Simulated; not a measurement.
A run of the program:

File input.yaml:

```yaml
crystal:
  lattice:
    - [0.0, 2.223, 2.223]
    - [2.223, 0.0, 2.223]
    - [2.223, 2.223, 0.0]
  atoms:
    - { symbol: Ta, position: [0.0, 0.0, 0.0] }
    - { symbol: C, position: [0.5, 0.5, 0.5] }
kpoints:
  mp_grid: { grid: [6, 6, 6] }
scf:
  occupations: { method: fermi_dirac, width: 0.04 }
hamiltonian:
  xc: pbe
  pseudopotentials: { kind: all_electron, lapw: { basis_error: 0.004 } }
output:
  forces: true
  stress: true
  eigenvalues: true
```

Potentials or basis: all-electron LAPW, scalar-relativistic.

Run with:

```bash
$ dft run input.yaml --threads 1 --pin off --max-ram 3072MiB --backend cpu --events-out ev --progress --plain --runs-dir out
```

Hardware: 1 thread of Arm Neoverse V2, with other jobs on the host.

Q: Estimate the wall time of this run.

A: Run time: 2.9 s on 1 thread of Arm Neoverse V2 (shared host), peak memory 0.23 GiB. Counts: scf iterations 8, plane waves 259, k points 16, bands 30.
